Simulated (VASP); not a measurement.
Input of a VASP 6.6.1 run:

INCAR

```
  PREC = Accurate
  ENCUT = 520
  EDIFF = 1E-6
  ISMEAR = 0
  SIGMA = 0.05
  LREAL = False
  LASPH = True
  NELM = 100
  ALGO = Fast
  ISIF = 2
  LWAVE = False
  LCHARG = False
  GGA = PS
  NBANDS = 17
```

The input KPOINTS:

```
Automatic mesh
0
Gamma
  9 9 9
```

Contents of POSCAR:

```
LiHF2
1.0
    1.7126098281      0.8469633691      4.4492065509
   -1.2213573467      0.8469633691      4.2841708973
    0.2456262407     -1.6939267382      4.3666887241
Li H F
1 1 2
Direct
    0.0000000000      0.0000000000      0.0000000000
    0.5000000000      0.5000000000      0.5000000000
    0.4133018800      0.4133018800      0.4133018800
    0.5866981200      0.5866981200      0.5866981200
```

Potentials or basis: VASP PAW PBE potentials, release 64 (Li_sv, H, F).

Launch:

```console
$ cat potpaw_PBE.64/Li_sv/POTCAR potpaw_PBE.64/H/POTCAR potpaw_PBE.64/F/POTCAR > POTCAR
$ mpirun -np 1 vasp_std > vasp.out
```

(1) What does it give for the largest force?

(2) Predict the band gap on the k mesh.

Results:

(1) 0.243 eV/Å.

(2) 8.17 eV, indirect (least direct gap 8.48 eV).

Caveat: the PAW data sets were made with another functional, which shifts forces and pressure a little; an odd mesh through Γ misses points on the zone boundary, where band edges often lie.

Cost: the PBEsol single point behind this (4 atoms in its input) took 3.1 min on one MPI rank of Intel Xeon 6975P-C (Granite Rapids). The host was shared, so the time is rough.
